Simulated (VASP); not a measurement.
# Can a plain input be trusted? Cohesive energy, 6 materials

Plain means here: program defaults with spin kept, a smaller box and a coarser mesh. The error is the difference from a run with the tightest settings of the same material. Wanted: cohesive energy within 0.01 eV/atom.

| Material | Functional | Cohesive energy: error (eV/atom) | Worst error over its tolerance |
|---|---|---|---|
| PbI₂ (P-3m1) | r2SCAN | 0.171 | 17 |
| CdSe (P6_3mc) | revPBE | 0.030 | 3 |
| MnO (Fm-3m) | PBEsol | 0.120 | 12 |
| BN (P6_3mc) | PBEsol | 0.055 | 5.5 |
| SnTe (Fm-3m) | SCAN | 0.026 | 2.6 |
| PbS (Cmcm) | r2SCAN | 0.281 | 28 |

6 of the 6 plain inputs miss the tolerance; the largest miss is PbS (Cmcm), at 28 times it.

## A tuned input: PbS (Cmcm), cohesive energy

R2SCAN; PAW potentials Pb_d, S (PBE set).

INCAR.step1:
```
  ALGO = All
  EDIFF = 1E-6
  ENCUT = 210
  ISEARCH = 1
  ISMEAR = 0
  ISPIN = 2
  ISYM = 0
  LASPH = T
  LCHARG = F
  LMAXMIX = 4
  LMIXTAU = T
  LREAL = F
  LWAVE = F
  MAGMOM = 2
  METAGGA = R2SCAN
  NBANDS = 13
  NELM = 300
  PREC = Accurate
  SIGMA = 0.1
```

INCAR.step2, as INCAR.step1 but for:
```
- NBANDS = 13
+ NBANDS = 9
```

INCAR.step3:
```
  ALGO = Normal
  EDIFF = 1E-6
  ENCUT = 210
  ISMEAR = 0
  KPAR = 4
  LASPH = T
  LCHARG = F
  LMIXTAU = T
  LREAL = F
  LWAVE = F
  METAGGA = R2SCAN
  NELM = 120
  PREC = Accurate
  SIGMA = 0.2
```

KPOINTS.step1:
```
Automatic mesh
0
Gamma
  1 1 1
  0 0 0
```

KPOINTS.step3:
```
Automatic mesh
0
Gamma
  4 4 4
  0 0 0
```

POSCAR.step1:
```
Pb
1.0
   10.0000000000      0.0000000000      0.0000000000
    0.0000000000     10.4000000000      0.0000000000
    0.0000000000      0.0000000000     10.8000000000
Pb
1
Direct
    0.5000000000      0.5000000000      0.5000000000
```

POSCAR.step2:
```
S
1.0
   10.0000000000      0.0000000000      0.0000000000
    0.0000000000     10.4000000000      0.0000000000
    0.0000000000      0.0000000000     10.8000000000
S
1
Direct
    0.5000000000      0.5000000000      0.5000000000
```

POSCAR.step3:
```
PbS
1.0
    6.3396316839      0.0000000000      0.0000000000
   -4.9725013274      3.9325768189      0.0000000000
    0.0000000000      0.0000000000      4.2712622028
Pb S
2 2
Direct
    0.1305633500      0.8694366500      0.2500000000
    0.8699332740      0.1300667260      0.7500000000
    0.3545623548      0.6454376452      0.2500000000
    0.6459342692      0.3540657308      0.7500000000
```

Commands (each step's output is kept before the next begins):
```
cat potpaw_PBE.64/Pb_d/POTCAR > POTCAR
cp INCAR.step1 INCAR
cp KPOINTS.step1 KPOINTS
cp POSCAR.step1 POSCAR
mpirun -np 4 vasp_gam > vasp.out
cat potpaw_PBE.64/S/POTCAR > POTCAR
rm WAVECAR CHG
cp INCAR.step2 INCAR
cp POSCAR.step2 POSCAR
mpirun -np 4 vasp_gam > vasp.out
cat potpaw_PBE.64/Pb_d/POTCAR potpaw_PBE.64/S/POTCAR > POTCAR
rm WAVECAR CHG
cp INCAR.step3 INCAR
cp KPOINTS.step3 KPOINTS
cp POSCAR.step3 POSCAR
mpirun -np 4 vasp_std > vasp.out
```

Wall time of the runs: revPBE relaxation (4 atoms), 24 min; PBEsol relaxation (2 runs, 2 to 4 atoms), 32 to 60 min each; r2SCAN relaxation (2 runs, 3 to 4 atoms), 86 min to 1.9 h each; SCAN relaxation (2 atoms), 2.1 h. They ran on 4 MPI ranks of various AMD EPYC and Intel Xeon processors. Each time covers all that its run computed. The hosts were shared, so the times are rough.
